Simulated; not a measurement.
HfPd, 2 atoms in the cell. It takes space group Pm-3m (No. 221, cubic). The conventional cell has a = 3.306 Å, b = 3.306 Å, c = 3.306 Å, α = 90.00°, β = 90.00°, γ = 90.00°. Hf (site symmetry m-3m) has 8 Pd at 2.86 Å as nearest neighbours. Pd (site symmetry m-3m) is surrounded by 8 Hf at 2.86 Å. The cell comes from a database or a generator and needn't be the stable form of this composition.

- Program: an electronic-structure code
- Task: band structure
- Functional: r2SCAN
- Potentials or basis: built-in PAW
- Cutoff: 500 eV (not typed: the program's choice for these potentials)
- k mesh: 6 × 6 × 6
- Occupations: fermi-dirac, width 0.05 eV
- Spin: spin-orbit coupling, no magnetisation
- Path: [["G", "X", "M", "G", "R", "X"], ["M", "R"]]
- Points for each segment of the path: 14

Potentials or basis: built-in PAW.

Command:

```console
$ dft run input.yaml --threads 2 --pin off --max-ram 5632MiB --backend cpu --events-out ev --progress --plain --runs-dir out
```

Hardware: 2 threads of Arm Neoverse V1, with other jobs on the host.

Q: How long does it take, and how much memory?

A: Wall time 46 s on 2 threads of Arm Neoverse V1 (shared host), peak memory 0.64 GiB. Counts: scf iterations 11, plane waves 925, k points 20, bands 50.
